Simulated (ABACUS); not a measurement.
The system is NbRu3.

```xyz
4
Lattice="3.8851 0.0000 0.0000 0.0000 3.8851 0.0000 0.0000 0.0000 3.8851" Properties=species:S:1:pos:R:3 pbc="T T T"
Ru    1.9426    0.0000    1.9426
Ru    1.9426    1.9426    0.0000
Ru    0.0000    1.9426    1.9426
Nb    0.0000    0.0000    0.0000
```

The cell comes from a database or a generator and needn't be the stable form of this composition.

```yaml
Program: ABACUS 3.10.1
Task: single point
Functional: PBEsol
Potentials_or_basis: PseudoDojo NC SR 0.4.1 PBEsol standard
Cutoff: 1143 eV
Density_cutoff: 4572 eV
Basis: plane waves
k_mesh: 7 × 7 × 7
Occupations: fermi-dirac, width 0.05 eV
Spin: no spin polarisation
```

On this cell: pressure -7.0 GPa; largest force zero by symmetry; band gap on the k mesh none (metal or under the smearing width).

The same run follows on a disturbed copy (atoms moved at random, drawn with an rms of 0.05 Å):

```
CELL_PARAMETERS angstrom
3.88511 0.00000 0.00000
0.00000 3.88511 0.00000
0.00000 0.00000 3.88511
ATOMIC_POSITIONS crystal
Ru 0.49800 0.99924 0.49832
Ru 0.50526 0.50750 0.98944
Ru 0.99409 0.49749 0.48951
Nb 0.00130 0.97752 0.99696
```

Problem. What does the disturbed cell give?

Solution. The energy (extrapolated to zero smearing) moves by +12.7 meV/atom; pressure -6.3 GPa; largest force 0.742 eV/Å; band gap on the k mesh none (metal or under the smearing width).

Forces on the atoms (eV/Å):
```
Ru   0.027  0.117 -0.193
Ru  -0.259 -0.622  0.123
Ru   0.213 -0.231  0.158
Nb   0.020  0.736 -0.088
```

Stress tensor (GPa, compression positive):
```
-6.28  0.21 -0.02
 0.21 -6.27 -0.33
-0.02 -0.33 -6.28
```

Of two timed runs behind this (PBEsol single point; inputs of 4 atoms), the shorter needed 13 s of wall time and the longer 1.9 min, on 4 MPI ranks of Intel Xeon 6975P-C (Granite Rapids). Launch command: `OMP_NUM_THREADS=1 mpirun -np 4 abacus > log`. The hosts were shared with other jobs.
